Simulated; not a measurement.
H2O in its lowest state found on the top face of a (111) slab of TaC (Fm-3m (No. 225)), 6 planes, outer planes Ta (top) and C (bottom); 1 a cell of 34.21 Å², its atoms last:

```
CELL_PARAMETERS angstrom
6.28552 0.00000 0.00000
-3.14276 5.44342 0.00000
0.00000 0.00000 24.41513
ATOMIC_POSITIONS crystal
C 0.16667 0.33333 0.32767
C 0.16667 0.83333 0.32767
C 0.66667 0.33333 0.32767
C 0.66667 0.83333 0.32767
Ta 0.33333 0.16667 0.38022
Ta 0.33333 0.66667 0.38022
Ta 0.83333 0.16667 0.38022
Ta 0.83333 0.66667 0.38022
C 0.50000 0.50000 0.43277
C 0.50000 0.00000 0.43277
C 0.00000 0.50000 0.43277
C 0.00000 0.00000 0.43277
Ta 0.66708 0.33352 0.48666
Ta 0.66701 0.83349 0.48634
Ta 0.16618 0.33347 0.48680
Ta 0.16612 0.83264 0.48680
C 0.83429 0.66594 0.54015
C 0.83441 0.16828 0.54015
C 0.33166 0.66579 0.54040
C 0.33338 0.16667 0.54005
Ta 0.99876 0.49937 0.58962
Ta 0.99905 0.99942 0.58721
Ta 0.50120 0.50146 0.58723
Ta 0.50123 0.99970 0.58721
O 0.01247 0.50433 0.68386
H 0.12352 0.68211 0.68864
H 0.11717 0.42973 0.68796
```

The calculation used DFT PBE+D3(BJ), scalar-relativistic, plane waves, PAW. Cutoff 420 eV; k points 4×4×1 on the computed 27-atom cell (Γ-centred); Gaussian smearing, width 0.10 eV; no spin polarisation. A dipole correction removes the field between periodic images along c.

The clean top face has a work function of 4.72 eV. Adsorption changes the slab's dipole along +c by Δp = +0.1700 e·Å a cell (+0.82 D an adsorbate).

Question: What change of work function does the Helmholtz equation give?

Answer: A sheet of dipoles makes a step in an electron's potential energy of −e·Δp/(ε0·A), and e/ε0 = 180.95 eV·Å for Δp in e·Å: −180.95 × (0.1700)/34.21 = -0.90 eV. This is the change of φ(top) − φ(bottom). If the bottom face is unmoved, φ(top) becomes 3.82 eV.

Question: How does that compare with the calculation?

Answer: φ(top) changes by -0.90 eV and φ(bottom) by 0.00 eV, so their difference changes by -0.90 eV. The bottom face hardly moves.

Question: What does the sign say about the electrons?

Answer: The change of dipole points out of the surface, so the work function falls. The molecule's own dipole can set this sign. Δp also holds the adsorbate's own dipole and the moves of the surface atoms, so it isn't a charge transfer alone.

Spin-orbit coupling is left out, which matters for the bands of heavy elements.

Wall times, where recorded: PBE+D3(BJ) cell relaxation (2 atoms), 4.9 s on 4 threads; PBE+D3(BJ) single point (3 runs, 3 to 27 atoms), 2.2 to 20 s each on 4 threads; PBE+D3(BJ) relaxation (4 runs, 3 to 27 atoms), 55 s to 12 min each on 1 to 4 threads. They ran on Intel Xeon Platinum 8375C (Ice Lake) or Intel Xeon at 2.7 GHz (where recorded). Launch command of the longest: `dft run input.yaml --threads 4 --pin off --max-ram 12288MiB --backend cpu --events-out ev --progress --plain --runs-dir out`. Each time covers all that its run computed. Some hosts were shared with other jobs. The program was a development build.
